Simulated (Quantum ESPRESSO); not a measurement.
**InP: band structure with PBE**

InP:

```
CELL_PARAMETERS angstrom
4.16811 0.00000 0.00000
-2.08406 3.60969 0.00000
0.00000 0.00000 6.83999
ATOMIC_POSITIONS crystal
In 0.33333 0.66667 0.00020
In 0.66667 0.33333 0.50020
P 0.33333 0.66667 0.37480
P 0.66667 0.33333 0.87480
```

Measurements of this composition are mostly on another form, of space group No. 216.

```
Program             : Quantum ESPRESSO 7.5
Task                : band structure
Functional          : PBE
Potentials or basis : PseudoDojo 0.4 FR PBE standard
Cutoff              : 952 eV
Density cutoff      : 3810 eV
k mesh              : 7 × 7 × 4
Occupations         : fermi-dirac, width 0.05 eV
Spin                : spin-orbit coupling, no magnetisation
Mixing beta         : 0.5
Most SCF iterations : 120
SCF threshold       : 8e-10 Ry
```

```json
{"Pressure": "1.8 GPa", "Band gap on the k mesh": "0.63 eV, direct", "Band gap along the path": "0.63 eV, direct"}
```

Levels at the corners of the path, in eV from the valence-band top:
| point | band 32 | band 33 | band 34 | band 35 | band 36 | band 37 | band 38 | band 39 | band 40 | band 41 |
| --- | --- | --- | --- | --- | --- | --- | --- | --- | --- | --- |
| Γ | -0.16 | -0.04 | -0.04 | 0.00 | 0.00 | 0.63 | 0.63 | 1.17 | 1.17 | 3.68 |
| M | -2.31 | -1.94 | -1.94 | -1.01 | -1.01 | 1.83 | 1.83 | 2.48 | 2.48 | 3.64 |
| K | -2.52 | -2.52 | -2.48 | -2.28 | -2.28 | 2.60 | 2.60 | 4.17 | 4.21 | 4.21 |
| Γ | -0.16 | -0.04 | -0.04 | 0.00 | 0.00 | 0.63 | 0.63 | 1.17 | 1.17 | 3.68 |
| A | -0.63 | -0.54 | -0.54 | -0.54 | -0.54 | 1.73 | 1.73 | 1.73 | 1.73 | 4.38 |
| L | -1.83 | -1.72 | -1.72 | -1.72 | -1.72 | 1.73 | 1.73 | 1.73 | 1.73 | 3.28 |
| H | -3.15 | -1.47 | -1.47 | -1.44 | -1.44 | 2.47 | 2.47 | 2.51 | 2.51 | 4.61 |
| A | -0.63 | -0.54 | -0.54 | -0.54 | -0.54 | 1.73 | 1.73 | 1.73 | 1.73 | 4.38 |
| L | -1.83 | -1.72 | -1.72 | -1.72 | -1.72 | 1.73 | 1.73 | 1.73 | 1.73 | 3.28 |
| M | -2.31 | -1.94 | -1.94 | -1.01 | -1.01 | 1.83 | 1.83 | 2.48 | 2.48 | 3.64 |
| K | -2.52 | -2.52 | -2.48 | -2.28 | -2.28 | 2.60 | 2.60 | 4.17 | 4.21 | 4.21 |
| H | -3.15 | -1.47 | -1.47 | -1.44 | -1.44 | 2.47 | 2.47 | 2.51 | 2.51 | 4.61 |

Wall time 11 min on 1 thread of Intel(R) Xeon(R) 6975P-C (Granite Rapids), with other jobs on the host, peak memory 0.75 GiB.

Caveat: some levels on the path didn't converge.
